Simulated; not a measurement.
A (001) slab of NbAs (I4_1md (No. 109)), 8 planes, outer planes As (top) and Nb (bottom), with 8 atoms (Nb4As4) in a surface cell of A = 11.829 Å², as cut from the bulk:

```yaml
crystal:
  lattice:
    - [3.43931, 0.00000, 0.00000]
    - [0.00000, 3.43931, 0.00000]
    - [0.00000, 0.00000, 25.64839]
  atoms:
    - { symbol: Nb, position: [0.00000, 0.50000, 0.29242] }
    - { symbol: As, position: [0.50000, 0.50000, 0.36858] }
    - { symbol: Nb, position: [0.00000, 0.00000, 0.40542] }
    - { symbol: As, position: [0.00000, 0.50000, 0.48158] }
    - { symbol: Nb, position: [0.50000, 0.00000, 0.51842] }
    - { symbol: As, position: [0.00000, 0.00000, 0.59458] }
    - { symbol: Nb, position: [0.50000, 0.50000, 0.63142] }
    - { symbol: As, position: [0.50000, 0.00000, 0.70758] }
```

Theory: DFT PBEsol, scalar-relativistic, plane waves, PAW. Settings: cutoff 420 eV, Γ-centred mesh 10×10×1 on the computed 8-atom cell, Gaussian smearing of 0.10 eV; no spin polarisation. A dipole correction removes the field between periodic images along c.

Against the same 8 atoms in the bulk, the slab as cut lies 5.759 eV higher and the relaxed slab 5.663 eV higher.

Problem. Work out the surface energy before and after relaxation.

Solution. The slab has two faces, so γ = (E_slab − N·E_bulk)/(2A), the mean of both. As cut: 5.759/(2 × 11.829) = 0.2434 eV/Å², and 1 eV/Å² = 16.02 J/m², so γ = 3.90 J/m². Relaxed: 5.663/(2 × 11.829) = 0.2394 eV/Å² = 3.83 J/m². Relaxation recovers 1.7 % of the cost of cutting.

Problem. What is the ideal work of this cut, per area?

Solution. Griffith's ideal work is 2γ: 7.80 J/m² if the new faces stay rigid, 7.67 J/m² if they relax. Other cuts parallel to this plane can cost less. One thickness was run, 8 planes, so γ can still shift with it.

Wall times, where recorded: PBEsol single point (2 runs, 4 to 8 atoms), 38 to 57 s each; PBEsol relaxation (8 atoms), 6.1 min. They ran on one thread of Intel Xeon Platinum 8259CL (Skylake/Cascade Lake). Launch command: `dft run input.yaml --threads 1 --pin off --max-ram 2560MiB --backend cpu --events-out ev --progress --plain --runs-dir out`. Each time covers all that its run computed. The hosts were shared, so the times are rough. The program was a development build.
